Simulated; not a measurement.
Crystal: Ta2Be.

```
CELL_PARAMETERS angstrom
-3.00945 3.00945 2.45116
3.00945 -3.00945 2.45116
3.00945 3.00945 -2.45116
ATOMIC_POSITIONS crystal
Ta 0.16020 0.33980 0.50000
Ta 0.33980 0.83980 0.17960
Ta 0.66020 0.16020 0.82040
Ta 0.83980 0.66020 0.50000
Be 0.75000 0.75000 0.00000
Be 0.25000 0.25000 0.00000
```

The cell comes from a database or a generator and needn't be the stable form of this composition.

```yaml
Program: an electronic-structure code
Task: single point
Functional: PBE
Potentials_or_basis: built-in PAW
Cutoff: "420 eV (not typed: the program's choice for these potentials)"
k_mesh: 7 × 7 × 7
Occupations: fermi-dirac, width 0.05 eV
Spin: no spin polarisation
```

On this cell: pressure 1.3 GPa; largest force 0.115 eV/Å; band gap on the k mesh none (metal or under the smearing width).

The same run follows on a disturbed copy (atoms moved at random, drawn with an rms of 0.05 Å):

```
Ta Be
1.0
    -3.00945    3.00945    2.45116
     3.00945   -3.00945    2.45116
     3.00945    3.00945   -2.45116
Ta Be
4 2
Direct
  0.16057 0.34325 0.50315
  0.32588 0.83018 0.16774
  0.65850 0.16754 0.82773
  0.84473 0.67866 0.50157
  0.73727 0.74205 0.00244
  0.24170 0.24625 0.00529
```

Question: What changes?

Answer: The energy (extrapolated to zero smearing) moves by +12.2 meV/atom; pressure 1.5 GPa; largest force 0.810 eV/Å; band gap on the k mesh none (metal or under the smearing width).

Forces on the atoms (eV/Å):
```
Ta   0.191 -0.276 -0.022
Ta   0.593  0.450  0.134
Ta  -0.561 -0.253 -0.223
Ta  -0.222  0.358 -0.692
Be  -0.001 -0.204  0.495
Be   0.000 -0.075  0.308
```

Stress tensor (GPa, compression positive):
```
 1.62 -0.15  0.65
-0.15  1.34 -0.23
 0.65 -0.23  1.68
```

Time and hardware: of two timed runs behind this (PBE single point; inputs of 6 atoms), the shorter took 2.8 s of wall time and the longer 21 s, on 2 threads of Arm Neoverse V2. Launch command: `dft run input.yaml --threads 2 --pin off --max-ram 5120MiB --backend cpu --events-out ev --progress --plain --runs-dir out`. The hosts were shared, so the times are rough. The program was a development build.
